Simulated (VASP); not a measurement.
Runs of VASP 6.6.1 on Mg3Sb2. The structure is trigonal, space group P-3m1 (No. 164). Conventional cell: a = 4.582 Å, b = 4.582 Å, c = 7.244 Å, α = 90.00°, β = 90.00°, γ = 120.00°. Around Sb (site symmetry 3m) lie 7 Mg at 2.82 to 3.15 Å. Around Mg (site symmetry -3m) lie 6 Sb at 3.15 Å. Around Mg (site symmetry 3m) lie 4 Sb at 2.82 to 2.86 Å. 

| task | level | cell | cutoff (eV) | smearing | gap on the mesh (eV) | pressure (GPa) | relaxed volume (Å³/atom) | largest force (eV/Å) |
| --- | --- | --- | --- | --- | --- | --- | --- | --- |
| relaxation of cell and atoms | PBE+D4 | relaxed | 600 | fermi-dirac 0.05 eV | 0.20 | 0.0 | 25.57 | - |
| single point | PBE | as given | 520 | gaussian 0.014 eV | 0.34 | 1.0 | - | 0.50 |
| relaxation of cell and atoms | PBEsol+D3 | relaxed | 600 | fermi-dirac 0.05 eV | 0.20 | 0.0 | 25.22 | - |
| relaxation of cell and atoms | PBE+D3 | relaxed | 600 | fermi-dirac 0.05 eV | 0.23 | 0.0 | 25.81 | 0.01 |
| relaxation of cell and atoms | PBE+rVV10 | relaxed | 600 | fermi-dirac 0.05 eV | 0.16 | 0.0 | 26.33 | - |
| relaxation of cell and atoms | PBE+D3(BJ) | relaxed | 600 | fermi-dirac 0.05 eV | 0.20 | 0.0 | (c) | 0.01 |
| relaxation of cell and atoms | PBE+TS | relaxed | 600 | fermi-dirac 0.05 eV | 0.37 | 0.0 | 25.27 | - |
| relaxation of cell and atoms | PBE+MBD | relaxed | 600 | fermi-dirac 0.05 eV | 0.14 | 0.0 | 25.19 | 0.01 |
| relaxation of cell and atoms | PBEsol+D3(BJ) | relaxed | 600 | fermi-dirac 0.05 eV | (a) | 0.0 | (b) | - |

Alike in all rows: potentials or basis VASP PAW PBE potentials, release 64 (Sb, Mg); no spin polarisation; k mesh 7 × 7 × 4.

Problem. Fill in the values left out.

Solution. (a) 0.17; (b) 24.64; (c) 25.28.

Caveats: spin-orbit coupling is left out, which moves the levels of the heavy elements; an odd mesh through Γ misses points on the zone boundary, where band edges often lie; the PAW data sets were made with another functional, which shifts forces and pressure a little (some runs).

A k mesh can miss the band edges, and the runs leave out spin-orbit coupling on Sb.

Run times: 9 timed runs behind this (inputs of 5 atoms) took 34 s to 8.1 min of wall time each (median 2.8 min), on one MPI rank of AMD EPYC 9R45 (Zen 5). Of these: PBE single point, 34 s; PBEsol+D3 cell relaxation, 2.5 min; PBE+D3 cell relaxation, 2.6 min; PBEsol+D3(BJ) cell relaxation, 2.7 min; PBE+D3(BJ) cell relaxation, 2.8 min; PBE+D4 cell relaxation, 3 min. Launch command: `mpirun -np 1 vasp_std > vasp.out`. This isn't a like-for-like benchmark. The hosts were shared with other jobs.
